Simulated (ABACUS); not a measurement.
Set up this calculation in ABACUS 3.10.1, as the native input.

```yaml
Task: single point
Functional: PBEsol
Potentials_or_basis: PseudoDojo NC SR 0.4.1 PBEsol standard
Cutoff: 1143 eV
Density_cutoff: 4572 eV
Basis: plane waves
k_mesh: 8 × 7 × 4
Occupations: fermi-dirac, width 0.05 eV
Spin: collinear spin, ferromagnetic start
Starting_moments: "[2.0, 2.0, 0.0, 0.0, 0.0, 0.0] μB"
Radial_cutoff_of_the_potentials_pseudo_rcut: 7 bohr
SCF_threshold_on_the_density: 1e-08
Max_SCF_steps: 100
Eigensolver: dav
Mixing: broyden
Mixing_share: 0.4
Symmetry_key: 1
```

Crystal: VClO.

```
V Cl O
1.0
     3.30000    0.00000    0.00000
     0.00000    3.78000    0.00000
     0.00000    0.00000    7.91000
V Cl O
2 2 2
Cartesian
  1.6500 0.0000 7.0019
  0.0000 1.8900 0.9081
  0.0000 0.0000 5.3163
  1.6500 1.8900 2.5937
  0.0000 0.0000 0.3623
  1.6500 1.8900 7.5477
```

The input as run:

INPUT

```
INPUT_PARAMETERS
suffix              VClO
calculation         scf
basis_type          pw
pseudo_dir          ./
symmetry            1
dft_functional      pbesol
ecutwfc             84
pseudo_rcut         7
nspin               2
nbands              34
ks_solver           dav
smearing_method     fd
smearing_sigma      0.00367493
scf_thr             1e-08
scf_nmax            100
mixing_type         broyden
mixing_beta         0.4
cal_force           1
cal_stress          1
kpar                4
```

STRU

```
ATOMIC_SPECIES
V 50.9415 V.upf
Cl 35.4500 Cl.upf
O 15.9990 O.upf

LATTICE_CONSTANT
1.8897261246

LATTICE_VECTORS
3.3000000000 0.0000000000 0.0000000000
0.0000000000 3.7800000000 0.0000000000
0.0000000000 0.0000000000 7.9100000000

ATOMIC_POSITIONS
Direct

V
0.0
2
0.5000000000 0.0000000000 0.8852000000 1 1 1 mag 2
0.0000000000 0.5000000000 0.1148000000 1 1 1 mag 2

Cl
0.0
2
0.0000000000 0.0000000000 0.6721000000 1 1 1 mag 0
0.5000000000 0.5000000000 0.3279000000 1 1 1 mag 0

O
0.0
2
0.0000000000 0.0000000000 0.0458000000 1 1 1 mag 0
0.5000000000 0.5000000000 0.9542000000 1 1 1 mag 0
```

KPT

```
K_POINTS
0
Gamma
8 7 4 0 0 0
```

Potentials or basis: PseudoDojo NC SR 0.4.1 PBEsol standard, plane waves.

Command:

```bash
$ OMP_NUM_THREADS=1 mpirun -np 4 abacus > log
```

It gave:

The pressure is -2.9 GPa, the largest force is 0.305 eV/Å and the band gap on the k mesh is none (metal or under the smearing width). The net moment is 4.00 μB per cell. The absolute moment is 4.23 μB per cell.

Caveat: semilocal functionals often make such compounds metallic where correlation or magnetic order opens a gap, which also shifts bond lengths.

Wall time 3.2 min on 4 MPI ranks on Intel(R) Xeon(R) Platinum 8488C (Sapphire Rapids), on a shared host, peak memory 1.5 GiB a rank.
